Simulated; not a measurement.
Al2O3 with Se replacing O: gradients before and after relaxing the atoms

Start: a supercell of Al2O3 (space group Pbcn) built from a Materials Project structure (computed, not necessarily an observed phase), with all atoms left at the host's positions.

```
CELL_PARAMETERS angstrom
0.00000 4.84693 4.98540
7.08994 0.00000 4.98540
7.08994 4.84693 0.00000
ATOMIC_POSITIONS crystal
Al 0.94614 0.08438 0.30602
Al 0.44614 0.58438 0.80602
Al 0.05602 0.41347 0.19614
Al 0.55602 0.91347 0.69614
Al 0.33438 0.19614 0.91347
Al 0.83438 0.69614 0.41347
Al 0.16347 0.80602 0.08438
Al 0.66347 0.30602 0.58438
Al 0.55386 0.41562 0.19398
Al 0.05386 0.91562 0.69398
Al 0.44398 0.08653 0.30386
Al 0.94398 0.58653 0.80386
Al 0.16562 0.30386 0.58653
Al 0.66562 0.80386 0.08653
Al 0.33653 0.69398 0.41562
Al 0.83653 0.19398 0.91562
Se 0.77750 0.32448 0.32952
O 0.27750 0.82448 0.82952
O 0.07952 0.31850 0.02750
O 0.57952 0.81850 0.52750
O 0.07448 0.52750 0.31850
O 0.57448 0.02750 0.81850
O 0.56850 0.32952 0.82448
O 0.06850 0.82952 0.32448
O 0.72250 0.17552 0.17048
O 0.22250 0.67552 0.67048
O 0.42048 0.18150 0.47250
O 0.92048 0.68150 0.97250
O 0.42552 0.97250 0.18150
O 0.92552 0.47250 0.68150
O 0.93150 0.17048 0.67552
O 0.43150 0.67048 0.17552
O 0.14970 0.10030 0.89970
O 0.64970 0.60030 0.39970
O 0.35030 0.39970 0.10030
O 0.85030 0.89970 0.60030
O 0.85030 0.89970 0.10030
O 0.35030 0.39970 0.60030
O 0.14970 0.10030 0.39970
O 0.64970 0.60030 0.89970
```

Atoms are numbered from 1 in the order listed; like atoms form one site, named after its first atom.

Method: Kohn–Sham DFT, PBE, plane waves and PAW, scalar-relativistic, 420 eV cutoff, Γ-centred 3×3×3 k-points, Fermi–Dirac smearing 0.01 eV.

The largest force at the start is 13 eV/Å. Relaxing the ions at fixed cell moves them by 0.370 Å at most (atom 9, Al) and 0.109 Å rms.

```json
{"site": "Al6", "atom": "6", "moved (Å)": "0.012", "first shell before": "6 O at 1.87–2.03 Å", "first shell after": "6 O at 1.84–2.10 Å", "V_zz before (10²¹ V/m²)": "1.27", "η before": "0.66"}
{"site": "Al8", "atom": "8", "moved (Å)": "0.318", "first shell before": "5 O at 1.87–2.03 Å, 1 Se at 1.93 Å", "first shell after": "5 O at 1.79–1.96 Å, 1 Se at 2.18 Å", "V_zz before (10²¹ V/m²)": "-3.80", "η before": "0.37"}
{"site": "Al9", "atom": "9", "moved (Å)": "0.370", "first shell before": "5 O at 1.87–2.03 Å, 1 Se at 1.89 Å", "first shell after": "4 O at 1.78–2.08 Å, 1 Se at 2.18 Å; also 1 O at 2.38 Å", "V_zz before (10²¹ V/m²)": "-5.18", "η before": "0.30"}
{"site": "Al10", "atom": "10", "moved (Å)": "0.047", "first shell before": "6 O at 1.87–2.03 Å", "first shell after": "6 O at 1.85–2.03 Å", "V_zz before (10²¹ V/m²)": "1.29", "η before": "0.67"}
{"site": "Al11", "atom": "11", "moved (Å)": "0.064", "first shell before": "6 O at 1.87–2.03 Å", "first shell after": "6 O at 1.85–2.03 Å", "V_zz before (10²¹ V/m²)": "1.27", "η before": "0.66"}
{"site": "Al16", "atom": "16", "moved (Å)": "0.047", "first shell before": "6 O at 1.87–2.03 Å", "first shell after": "6 O at 1.82–2.01 Å", "V_zz before (10²¹ V/m²)": "1.31", "η before": "0.62"}
{"site": "Se", "atom": "17", "moved (Å)": "0.091", "first shell before": "4 Al at 1.89–2.03 Å", "first shell after": "4 Al at 2.18–2.27 Å", "V_zz before (10²¹ V/m²)": "4.93", "η before": "0.67"}
{"site": "O19", "atom": "19", "moved (Å)": "0.057", "first shell before": "4 Al at 1.89–2.03 Å", "first shell after": "4 Al at 1.85–2.05 Å", "V_zz before (10²¹ V/m²)": "-3.68", "η before": "0.09"}
{"site": "O21", "atom": "21", "moved (Å)": "0.085", "first shell before": "4 Al at 1.89–2.03 Å", "first shell after": "4 Al at 1.90–2.10 Å", "V_zz before (10²¹ V/m²)": "-3.81", "η before": "0.23"}
{"site": "O22", "atom": "22", "moved (Å)": "0.043", "first shell before": "4 Al at 1.89–2.03 Å", "first shell after": "4 Al at 1.87–2.03 Å", "V_zz before (10²¹ V/m²)": "-3.90", "η before": "0.24"}
{"site": "O25", "atom": "25", "moved (Å)": "0.136", "first shell before": "4 Al at 1.89–2.03 Å", "first shell after": "3 Al at 1.82–1.93 Å; also 1 Al at 2.38 Å", "V_zz before (10²¹ V/m²)": "-3.59", "η before": "0.59"}
{"site": "O27", "atom": "27", "moved (Å)": "0.089", "first shell before": "4 Al at 1.89–2.03 Å", "first shell after": "4 Al at 1.90–2.08 Å", "V_zz before (10²¹ V/m²)": "-4.12", "η before": "0.17"}
{"site": "O32", "atom": "32", "moved (Å)": "0.111", "first shell before": "4 Al at 1.89–2.03 Å", "first shell after": "4 Al at 1.86–2.00 Å", "V_zz before (10²¹ V/m²)": "-3.65", "η before": "0.50"}
{"site": "O34", "atom": "34", "moved (Å)": "0.134", "first shell before": "4 Al at 1.87–1.97 Å", "first shell after": "4 Al at 1.84–2.04 Å", "V_zz before (10²¹ V/m²)": "-3.23", "η before": "0.28"}
{"site": "O39", "atom": "39", "moved (Å)": "0.086", "first shell before": "4 Al at 1.87–1.97 Å", "first shell after": "4 Al at 1.85–2.07 Å", "V_zz before (10²¹ V/m²)": "-2.68", "η before": "0.06"}
{"site": "O40", "atom": "40", "moved (Å)": "0.039", "first shell before": "4 Al at 1.87–1.97 Å", "first shell after": "4 Al at 1.84–1.98 Å", "V_zz before (10²¹ V/m²)": "-2.92", "η before": "0.29"}
```

Question: What are V_zz and η after the relaxation?

Answer: 

| site | atom | V_zz after | η after | change of V_zz |
| --- | --- | --- | --- | --- |
| Al6 | 6 | 2.02 | 0.51 | +0.75 |
| Al8 | 8 | -3.16 | 0.29 | +0.64 |
| Al9 | 9 | -3.65 | 0.56 | +1.53 |
| Al10 | 10 | -1.83 | 0.88 | – |
| Al11 | 11 | -1.93 | 0.25 | – |
| Al16 | 16 | 1.62 | 0.99 | +0.31 |
| Se | 17 | -6.19 | 0.45 | – |
| O19 | 19 | -3.16 | 0.70 | +0.52 |
| O21 | 21 | -3.32 | 0.46 | +0.49 |
| O22 | 22 | -4.03 | 0.73 | -0.13 |
| O25 | 25 | -4.94 | 0.82 | -1.35 |
| O27 | 27 | -5.56 | 0.12 | -1.44 |
| O32 | 32 | 4.17 | 0.62 | – |
| O34 | 34 | -4.93 | 0.26 | -1.70 |
| O39 | 39 | -2.57 | 0.52 | +0.11 |
| O40 | 40 | -2.07 | 0.66 | +0.85 |

The largest change of V_zz along a kept axis is on O34, from -3.23 to -4.93. The whole tensor moves most on Se, by 4.15 along its most changed direction. In per cent, |V_zz| changes by -30 to +59 on Al, -29 to +53 on O (all sites that start above 0.5, bar those whose gradient vanishes or changes sign or whose main axis turns by over 40°). Where |V_zz| stays above 0.1 and the axes keep their order, η moves most on O22, from 0.24 to 0.73. On O21, O19, Al16 V_xx and V_yy change places (or their axes turn by over 50°), so the two values of η hide a larger change. On Se, O32, Al10, Al11, Al12, Al14, Al4 (not all in the table) the largest principal value lies along another axis in the second run, so the two V_zz can't be compared directly. The table leaves out 24 of the 40 sites, with |V_zz| up to 4.68; their tensors move by 1.90 at most along any direction. The statements above cover all sites. The host's own positions weren't relaxed first, so part of the change far from the defect can be the host's relaxation.

The defect repeats with the cell of 40 atoms, so it feels its images: sites between two images don't show the values beside a lone defect, and zeros or small values of η there can come from the images' arrangement. Al and O carry a gradient in the pure host already, so the values there aren't the defect's effect alone.
Before: The cell keeps the host's lattice, where the PBE pressure is 16 GPa. The neighbours have not yet relaxed around the defect (largest force 13 eV/Å), so the values at and beside it are those of a strained start, not of the defect in a real crystal.
After: The cell keeps the host's lattice, where the PBE pressure is 13 GPa.

Of two timed runs behind this (inputs of 40 atoms), the shorter took 2.5 min of wall time and the longer 6.9 min, on one thread of Arm Neoverse V2. Launch command: `dft run input.yaml --threads 1 --pin off --max-ram 3072MiB --backend cpu --events-out ev --progress --plain --runs-dir out`. The machines were shared with other jobs. The program was a development build.
